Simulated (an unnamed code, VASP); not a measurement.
## Ni2H in VASP and in the unnamed code

```
Ni H
1.0
     2.64300    0.00000    0.00000
    -1.32150    2.28891    0.00000
     0.00000    0.00000    4.30800
Ni H
2 1
Cartesian
  -0.0127 1.5312 1.1450
  1.3076 0.7663 3.2501
  -0.0125 0.0034 0.0369
```

Alike in both runs: functional LDA; k mesh 10 × 10 × 5; occupations fermi-dirac, width 0.05 eV; collinear spin.

The unnamed code relaxed the structure, and its values are those at the end. VASP's run is a single point on that final structure, the one shown.

|  | VASP | unnamed code |
| --- | --- | --- |
| version | VASP 6.6.1 | unnamed code |
| potentials or method | VASP PAW LDA potentials, release 64 (Ni, H), cutoff 520 eV | all-electron LAPW, scalar-relativistic |

```csv
,VASP,unnamed code,unnamed code less VASP
pressure (GPa),-27.3,-27.6,-0.35
rms of the force components (eV/Å),0.003,0.002,-0.0010
net moment per atom (μB),0.14,0.15,+0.009
size of the moment on the site where the two differ most (μB),0.22,0.24,+0.022
```

Site moments also hang on the region over which each program counts them. The unnamed code ran all-electron here, so the differences hold the error of VASP's frozen core and of both bases.

Caveats: so large a pressure means that the cell lies far from this level's equilibrium, or that cutoff or potentials fall short (VASP).

Run times:

- unnamed code: 7.4 min of wall time on 1 thread of an AMD EPYC 9R14 (Zen 4), started by `dft run input.yaml --threads 1 --pin off --max-ram 6144MiB --backend cpu --events-out ev --progress --plain --runs-dir out`.

Each run was timed once on a shared host, so it is rough. The unnamed code's time covers its whole relaxation, of 5 steps. The unnamed code was a development build.
